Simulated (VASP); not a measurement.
A run of VASP 6.6.1 is set up as follows.

File INCAR:

```
ALGO = Normal ; EDIFF = 1E-7
EDIFFG = -0.01 ; ENCUT = 600
GGA = PE ; IBRION = 2
ISIF = 4 ; ISMEAR = 1
LASPH = T ; LCHARG = F
LREAL = F ; LWAVE = F
NELM = 80 ; NSW = 40
PREC = Accurate ; SIGMA = 0.1
```

The input KPOINTS:

```
k-points
0
Gamma
  12 12 7
```

File POSCAR:

```
Te2Pd                                   
1.0
    4.1011483009      0.0000000000      0.0000000000
   -2.0505741505      3.5516986133      0.0000000000
    0.0000000000      0.0000000000      5.1990756193
  Te              Pd            
     2     1
Direct
     0.3333333332999970    0.6666666667000030    0.2629185858973155
     0.6666666667000030    0.3333333332999970    0.7370814141026846
     0.0000000000000000    0.0000000000000000    0.0000000000000000
```

Potentials or basis: VASP PAW PBE potentials, release 64 (Te, Pd).

Run with:

```console
$ cat potpaw_PBE.64/Te/POTCAR potpaw_PBE.64/Pd/POTCAR > POTCAR
$ mpirun -np 1 vasp_std > vasp.out
```

(1) Predict the band gap on the k mesh.

Answers

(1) none (metal or under the smearing width).

Caveat: the relaxation stopped at its first step, so nothing moved.

Cost: the PBE relaxation behind this (3 atoms in its input) needed 63 s on one MPI rank of Intel Xeon 6975P-C (Granite Rapids). The host was shared with other jobs, which can slow a run.
